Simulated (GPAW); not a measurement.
Crystal: HfPbO3.

```
CELL_PARAMETERS angstrom
4.15548 0.00000 0.00000
0.00000 4.15548 0.00000
0.00000 0.00000 4.15548
ATOMIC_POSITIONS crystal
Pb 0.00000 0.00000 0.00000
Hf 0.50000 0.50000 0.50000
O 0.50000 0.50000 0.00000
O 0.50000 0.00000 0.50000
O 0.00000 0.50000 0.50000
```

The cell comes from a database or a generator and needn't be the stable form of this composition.

Base run:

| Item | Value |
| --- | --- |
| Program | GPAW 26.7.0 |
| Functional | PBEsol |
| Potentials or basis | PAW data sets generated in the run's folder for this functional |
| Cutoff | 800 eV |
| Basis | pw |
| k mesh | 7 × 7 × 7 |
| Occupations | fermi-dirac, width 0.05 eV |
| Spin | no spin polarisation |
| Hubbard terms | Hf d U = 2 eV |

Its results: pressure -1.6 GPa.

Q: The run is repeated on the same cell with these changes: hubbard terms from Hf d U = 2 eV to Hf d U = 6 eV. What comes out?

A: Pressure 3.8 GPa.

Time and hardware: of two timed runs behind this (PBEsol+U band structure; inputs of 5 atoms), the shorter took 3.6 min of wall time and the longer 3.9 min, on one thread of Arm Neoverse V2. The hosts were shared, so the times are rough.
